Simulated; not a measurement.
Runs of the program on NaNiO2. The structure is monoclinic, space group C2/m (No. 12). The conventional cell has a = 5.330 Å, b = 2.860 Å, c = 5.590 Å, α = 90.00°, β = 110.50°, γ = 90.00°. Around Ni (site symmetry 2/m) lie 6 O at 1.95 to 2.17 Å. Na (site symmetry 2/m) has 6 O at 2.29 to 2.34 Å as nearest neighbours. Around O (site symmetry m) lie 3 Ni at 1.95 to 2.17 Å.

```tsv
task	level	cell	k mesh	smearing	atoms under strain	points for each segment of the path	gap on the mesh (eV)	pressure (GPa)	moment (μB)	relaxed volume (Å³/atom)	largest force (eV/Å)
relaxation of cell and atoms	PBE	relaxed	11 × 11 × 5	fermi-dirac 0.05 eV	-	-	-	0.0	1.00	10.24	-
relaxation of cell and atoms	PBEsol+D4	relaxed	11 × 11 × 5	fermi-dirac 0.05 eV	-	-	-	0.0	1.00	9.65	-
elastic constants	PBEsol	as given	8 × 8 × 4	fermi-dirac 0.05 eV	relaxed	-	none	(a)	1.00	-	-
band structure	LDA	as given	11 × 11 × 5	fermi-dirac 0.05 eV	-	14	none	-13.2	1.00	-	(b)
single point	PBE	as given	11 × 11 × 5	gaussian 0.011 eV	-	-	none	-0.3	1.00	-	0.94
band structure	PBE	as given	11 × 11 × 5	fermi-dirac 0.05 eV	-	14	none	-0.3	1.00	-	0.93
phonons	PBEsol	as given	8 × 8 × 4	fermi-dirac 0.05 eV	-	-	none	-	1.00	-	-
```

Alike in all rows: potentials or basis built-in PAW; spin collinear, ferromagnetic start; cutoff (eV) 420.

Question: Estimate the missing entries.

Answer: (a) -2.6; (b) 1.44.

Caveats: a cell with one magnetic atom can't hold antiferromagnetic order, which such compounds often take; semilocal functionals often make such compounds metallic where correlation or magnetic order opens a gap, which also shifts bond lengths (some runs); the PAW data sets come from PBE, with cores solved anew for the run's functional, which leaves a small shift of forces and pressure (some runs); the plane-wave basis is chosen anew once the cell has moved, so the energies of steps on either side of that aren't comparable (some runs); elastic constants of metals need much finer meshes, so these are rough (some runs); forces of over 1 eV/Å show positions far from the minimum, so gaps and moduli don't describe the material at rest (some runs).

A gap of «none» marks a metal or a gap under the smearing width.

Wall-clock times: PBE single point (4 atoms), 6.3 s; PBE band structure (4 atoms), 11 s; LDA band structure (4 atoms), 11 s; PBEsol+D4 cell relaxation (4 atoms), 46 s; PBE cell relaxation (4 atoms), 49 s; PBEsol phonon run, 62 s; PBEsol elastic-constant run (4 atoms), 2.8 min. They ran on 2 threads of AMD EPYC 7R13 (Zen 3) or Intel Xeon 6975P-C (Granite Rapids). Launch command: `dft run input.yaml --threads 2 --pin off --max-ram 5632MiB --backend cpu --events-out ev --progress --plain --runs-dir out`. This isn't a like-for-like benchmark. The hosts were shared with other jobs. The program was a development build.
